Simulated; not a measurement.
**HfOs: do energies and stresses tell the same story?**

Computed with DFT PBE, scalar-relativistic, plane waves, PAW.

Settings: cutoff 420 eV, Γ-centred mesh 14×14×14 on the computed 2-atom cell, Gaussian smearing of 0.10 eV; no spin polarisation.

Relaxed cell: Pm-3m, a = 3.261 Å, b = 3.261 Å, c = 3.261 Å, α = 90.00°, β = 90.00°, γ = 90.00°, 2 atoms in the primitive cell. Whether it is the stable form of this composition wasn't checked.

Energies at zero smearing and pressures from the stress tensor, at volumes with shape and atoms relaxed:
```csv
V (Å³/atom),E − E(first) (meV/atom),P (GPa)
15.253,0.00,37.09
15.773,-101.14,25.53
16.293,-167.60,15.66
16.813,-204.42,7.21
17.333,-215.73,-0.02
17.853,-205.40,-6.18
18.373,-176.58,-11.47
19.066,-113.83,-17.33
```

**Question.** Check P = −dE/dV between neighbouring volumes, and get the bulk modulus from the pressures alone.

**Answer.** With 1 eV/Å³ = 160.2 GPa:
```tsv
middle V (Å³/atom)	−ΔE/ΔV (GPa)	mean P (GPa)
15.513	31.164	31.311
16.033	20.476	20.597
16.553	11.344	11.436
17.073	3.483	3.594
17.593	-3.182	-3.102
18.113	-8.880	-8.825
18.720	-14.500	-14.398
```

The two differ by 0.15 GPa at most. The mean of two end pressures misses the average over a step by about ΔV² P″/12, up to 0.15 GPa here; with that taken off 0.02 GPa remains. Around V = 17.333 Å³/atom, the two neighbours give B = −V ΔP/ΔV = 17.333 × 13.39 / 1.040 = 223.2 GPa, against B0 = 222.2 GPa from the Birch–Murnaghan fit of the energies.

Spin–orbit coupling is left out, which can shift energies with elements as heavy as these.

Wall time of the runs with 2 atoms in the input, where recorded: PBE single point (8 runs), 11 to 64 s each; PBE cell relaxation, 91 s. They ran on one thread of Intel Xeon at 2.5 GHz (Skylake/Cascade Lake). Launch command: `dft run input.yaml --threads 1 --pin off --max-ram 2560MiB --backend cpu --events-out ev --progress --plain --runs-dir out`. Each time covers all that its run computed. The hosts were shared, and the program was a development build.
